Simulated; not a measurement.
Input of a run:

File input.yaml:

```yaml
crystal:
  lattice:
    - [0.0, 2.92585, 2.92585]
    - [2.92585, 0.0, 2.92585]
    - [2.92585, 2.92585, 0.0]
  atoms:
    - { symbol: Hg, position: [0.0, 0.0, 0.0] }
    - { symbol: S, position: [0.75, 0.75, 0.75] }
hamiltonian:
  xc: r2scan
  pseudopotentials: { kind: paw_fr }
magnetization:
  noncollinear: true
  spin_orbit: true
kpoints:
  mp_grid: { grid: [6, 6, 6] }
  band_path:
    path:
      - [[0.0, 0.0, 0.0], [0.5, 0.0, 0.5], [0.5, 0.25, 0.75], [0.375, 0.375, 0.75], [0.0, 0.0, 0.0], [0.5, 0.5, 0.5], [0.625, 0.25, 0.625], [0.5, 0.25, 0.75], [0.5, 0.5, 0.5], [0.375, 0.375, 0.75]]
      - [[0.625, 0.25, 0.625], [0.5, 0.0, 0.5]]
    npoints: 14
scf:
  occupations: { method: fermi_dirac, width: 0.05 }
  n_extra_bands: 6
output:
  forces: true
  stress: true
  eigenvalues: true
  fatbands: true
```

Potentials or basis: built-in PAW.

Run with:

```console
$ dft run input.yaml --threads 2 --pin off --max-ram 5632MiB --backend cpu --events-out ev --progress --plain --runs-dir out
```

Task: What does it give for the pressure?

Result: 1.8 GPa.

Task: What does it give for the band gap along the path?

Result: 0.04 eV, indirect (least direct gap 0.12 eV).

Levels at the corners of the path, in eV from the valence-band top:
| point | band 24 | band 25 | band 26 | band 27 | band 28 | band 29 |
| --- | --- | --- | --- | --- | --- | --- |
| Γ | -0.08 | -0.08 | -0.08 | 0.04 | 0.04 | 5.32 |
| X | -2.55 | -2.41 | -2.41 | 3.46 | 3.46 | 3.63 |
| W | -2.84 | -2.61 | -2.26 | 4.09 | 4.13 | 5.46 |
| K | -2.86 | -2.05 | -1.96 | 3.57 | 3.60 | 4.94 |
| Γ | -0.08 | -0.08 | -0.08 | 0.04 | 0.04 | 5.32 |
| L | -1.09 | -1.05 | -1.05 | 1.84 | 1.84 | 6.64 |
| U | -2.86 | -2.05 | -1.96 | 3.57 | 3.60 | 4.94 |
| W | -2.84 | -2.61 | -2.26 | 4.09 | 4.13 | 5.46 |
| L | -1.09 | -1.05 | -1.05 | 1.84 | 1.84 | 6.64 |
| K | -2.86 | -2.05 | -1.96 | 3.57 | 3.60 | 4.94 |
| U | -2.86 | -2.05 | -1.96 | 3.57 | 3.60 | 4.94 |
| X | -2.55 | -2.41 | -2.41 | 3.46 | 3.46 | 3.63 |

Caveat: the k mesh misses the band edges, so the gap on the mesh is wider than the one along the path; the PAW data sets come from PBE, with cores solved anew for the run's functional, which leaves a small shift of forces and pressure. r2SCAN opens gaps a little over a GGA but as a rule still falls short of measured ones.

Time and hardware: the r2SCAN band structure with spin-orbit coupling behind this (2 atoms in its input) needed 55 s of wall time on 2 threads of Intel Xeon at 2.5 GHz (Skylake/Cascade Lake), with a peak memory of 0.67 GiB. The host was shared with other jobs. The program was a development build.
